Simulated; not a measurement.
Runs of the program on CuPd. It takes space group R-3m (No. 166, trigonal). Conventional cell: a = 2.709 Å, b = 2.709 Å, c = 12.657 Å, α = 90.00°, β = 90.00°, γ = 120.00°. Pd (site symmetry -3m) is surrounded by 6 Cu at 2.63 Å and 6 Pd at 2.71 Å. Cu (site symmetry -3m) has 6 Pd at 2.63 Å and 6 Cu at 2.71 Å as nearest neighbours. The cell comes from a database or a generator and needn't be the stable form of this composition.

```csv
task,level,k mesh,cutoff (eV),basis error allowed,pressure (GPa),V0 of scaled cells (Å³/atom),B0 (GPa)
equation of state,LDA,11 × 11 × 11,-,0.001 eV/atom,-,12.69,208
band structure,PBEsol,8 × 8 × 8,286,0.001 eV/atom,-3.7,-,-
equation of state,PBEsol,11 × 11 × 11,-,0.0005 eV/atom,-,13.10,186
single point,PBEsol,11 × 11 × 11,286,0.001 eV/atom,(a),-,-
equation of state,PBEsol,11 × 11 × 11,-,0.001 eV/atom,-,13.10,186
```

Alike in all rows: potentials or basis all-electron LAPW, scalar-relativistic; no spin polarisation; cell as given; smearing fermi-dirac 0.05 eV.

Estimate the missing entries.

(a) -4.0.

Caveats: the cell was scaled at fixed shape and fractional positions, which overstates the stiffness of a crystal with free parameters, most of all of layers and chains (some runs); the k mesh is thin for a metal, which can move the energy by tens of meV per atom (some runs).

Not every run made on this cell is shown here.

Wall time of the runs with 2 atoms in the input: PBEsol single point, 42 s; PBEsol band structure, 49 s; LDA equation of state, 5.9 min; PBEsol equation of state (2 runs), 5.5 to 6.8 min each. They ran on one thread of various AMD EPYC and Intel Xeon processors. Each time covers all that its run computed. The hosts were shared with other jobs. The program was a development build.
